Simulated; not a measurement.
# Calculated quadrupolar parameters for Ti3O

The cell is an entry of the Crystallography Open Database (COD) whose atoms were relaxed with PBE, the cell held.

Space group P-31c (No. 163); a = 5.1500, c = 9.5600 Å, γ = 120.00°.

| site | Wyckoff | site symmetry | x | y | z |
| --- | --- | --- | --- | --- | --- |
| Ti | 12i | 1 | 0.3338 | 0.0058 | 0.1176 |
| O13 | 2d | 3.2 | 0.6667 | 0.3333 | 0.2500 |
| O15 | 2a | 3.2 | 0.0000 | 0.0000 | 0.2500 |

One atom of each set is listed.

Computed with an electronic-structure code: DFT, PBE, plane waves and PAW (field gradients read without the response of the frozen cores, which leaves them typically 4 to 6 % off), scalar-relativistic, 420 eV cutoff, Γ-centred 8×8×4 k-points, Fermi–Dirac smearing 0.05 eV.

V_zz is the principal component of the electric field gradient with the largest magnitude, η = (V_xx − V_yy)/V_zz and C_Q = eQV_zz/h.

49Ti: I = 7/2, Q = 247.0 mb; 17O: I = 5/2, Q = -25.58 mb. Nuclear quadrupole moments: year-2017 set (Pyykkö).

```tsv
site	atoms	first shell	V_zz (10²¹ V/m²)	η	C_Q (MHz)
Ti	12	2 O at 2.12 Å, angle 89°	1.37	0.69	8.20
O13	2	6 Ti at 2.12 Å	-0.34	0.00	0.211
O15	2	6 Ti at 2.12 Å	-0.40	0.00	0.250
```

An axis of threefold or higher order runs through O13 and O15, so V_zz lies along it and η is zero.

The run finds no gap above 0.1 eV (a metal, or nearly one), so the gradients can move by 10 % or more with the k-mesh. Semilocal functionals can leave a metal where correlation in the d or f shell opens a gap in the real compound, and that would change the values at and beside Ti.

Timing: the run behind this (16 atoms in its input) took 1.8 min (wall time) on one thread of Intel Xeon Platinum 8375C (Ice Lake), with a peak memory of 0.95 GiB. Command: `dft run input.yaml --threads 1 --pin off --max-ram 3072MiB --backend cpu --events-out ev --progress --plain --runs-dir out`. The host was shared, and the program was a development build.
